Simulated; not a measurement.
Sr2HN (R-3m) from a database structure, relaxed with r2SCAN in a PAW code. Space group R-3m (No. 166), trigonal; conventional cell a = 3.806 Å, c = 18.934 Å, 19.79 Å³ an atom. Sr is surrounded by 3 N at 2.58 Å and 3 H at 2.84 Å; H is surrounded by 6 Sr at 2.84 Å; N is surrounded by 6 Sr at 2.58 Å.

The axes x, y and z are those of this cell:
```xyz
4
Lattice="1.9028 1.0986 6.3113 -1.9028 1.0986 6.3113 0.0000 -2.1972 6.3113" Properties=species:S:1:pos:R:3 pbc="T T T"
Sr    0.0000    0.0000   14.4186
Sr    0.0000    0.0000    4.5154
H     0.0000    0.0000    0.0000
N     0.0000    0.0000    9.4670
```

Unstrained: The PBE gap is indirect, 1.836 eV (k = (0.281, -1/2, -0.281) to L), below the direct gap of 1.846 eV at L. Least and direct gap differ so little that the kind isn't settled. With r2SCAN the valence top lies at k = (0.281, -1/2, -0.281) and the conduction bottom at L, 2.114 eV higher; the smallest vertical gap, at L, is 2.121 eV. Least and direct gap differ so little that the kind isn't settled. HSE06 gives an indirect gap of 2.720 eV, from k = (0.281, -1/2, -0.281) to L; the least direct gap is 2.720 eV at L. Least and direct gap differ so little that the kind isn't settled. Meshes: PBE 8×8×8, r2SCAN 8×8×8, HSE06 6×6×6. Strains are changes of length per length. After each strain the atoms were relaxed again with r2SCAN within the symmetry that the strain leaves, so tilts or polar shifts that break it weren't tested; points keep the names that they have in the unstrained zone. Calculated for a static, non-magnetic cell.

Question: Apply uniaxial -2.72 % along z, other directions held. How far does the gap move, against the unstrained cell?

Answer: PBE: the gap goes from 1.836 to 1.840 eV (+0.004 eV); the edges go from (0.281, -1/2, -0.281) → L to (0.260, -1/2, -0.271) → L. r2SCAN: the gap goes from 2.114 to 2.128 eV (+0.014 eV); the edges go from (0.281, -1/2, -0.281) → L to (0.260, -1/2, -0.271) → L. HSE06: the gap goes from 2.720 to 2.734 eV (+0.014 eV); the edges go from (0.281, -1/2, -0.281) → L to (0.260, -1/2, -0.271) → L. The r2SCAN energy rises by 3.0 meV an atom.

Question: Apply isotropic -0.4 % on every length. How far does the gap move, against the unstrained cell?

Answer: PBE: the gap goes from 1.836 to 1.826 eV (-0.010 eV). r2SCAN: the gap goes from 2.114 to 2.106 eV (-0.008 eV). HSE06: the gap goes from 2.720 to 2.713 eV (-0.007 eV). The r2SCAN energy rises by 0.4 meV an atom.

Question: Apply isotropic -4.11 % on every length. How far does the gap move, against the unstrained cell?

Answer: PBE: the gap goes from 1.836 to 1.737 eV (-0.099 eV); the edges go from (0.281, -1/2, -0.281) → L to (0.276, -1/2, -0.281) → L. r2SCAN: the gap goes from 2.114 to 2.036 eV (-0.078 eV); the edges go from (0.281, -1/2, -0.281) → L to (0.276, -1/2, -0.281) → L. HSE06: the gap goes from 2.720 to 2.658 eV (-0.062 eV); the edges go from (0.281, -1/2, -0.281) → L to (0.276, -1/2, -0.281) → L. The r2SCAN energy rises by 47.5 meV an atom.

Question: Estimate what biaxial +1.18 % in x and y, z held does to the gap.

Answer: PBE: the gap goes from 1.836 to 1.863 eV (+0.027 eV); the edges go from (0.281, -1/2, -0.281) → L to (0.271, -1/2, -0.271) → L. r2SCAN: the gap goes from 2.114 to 2.139 eV (+0.025 eV); the edges go from (0.281, -1/2, -0.281) → L to (0.271, -1/2, -0.271) → L. HSE06: the gap goes from 2.720 to 2.737 eV (+0.017 eV); least and direct gap lie within 0.04 eV, so its kind isn't settled. The r2SCAN energy rises by 2.3 meV an atom.

Where an edge lies off the special points, it is a point of the mesh or the k point where a search put PBE's edge or least direct gap, reused for the other functionals, whose own edges may lie a little apart.

Coordinates of k points refer to the reciprocal vectors of the primitive cell of the runs.

Wall times with 4 atoms in the input: PBE single point (5 runs), 1.7 to 2.3 s each; r2SCAN single point (5 runs), 3.9 to 4.7 s each; HSE06 single point (5 runs), 99 s to 2 min each. They ran on 4 threads of Intel Xeon Platinum 8259CL (Skylake/Cascade Lake). Launch command: `dft run input.yaml --threads 4 --pin off --max-ram 4608MiB --backend cpu --events-out ev --progress --plain --runs-dir out`. The times give a sense of scale, and aren't a controlled comparison. The hosts were shared with other jobs. The program was a development build.
